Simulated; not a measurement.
# Run times of several calculations on Cu2O with Sr replacing Cu

Cu2O with Sr replacing Cu, cell charge +1. Cell: 24 atoms, space group R-3m, a = 7.379 Å, b = 7.379 Å, c = 7.379 Å, α = 109.47°, β = 109.47°, γ = 109.47°.

All runs are DFT with the program on 1 thread of Arm Neoverse V2 (aarch64; 8 cores open to the job, memory cap 3.0 GiB, no GPU), a shared host.

Task: Rank the runs by wall time, shortest first.
A. single point, PBE, 420 eV, 3×3×3 k-points, smearing 0.01 eV
B. single point at relaxed positions, r2SCAN, 500 eV, 3×3×3 k-points, smearing 0.01 eV
C. relaxation of the ions, PBE, 420 eV, 3×3×3 k-points, smearing 0.01 eV

Result: A (47 s, 0.84 GiB), B (93 s, 1.5 GiB), C (3.9 min, 0.87 GiB).
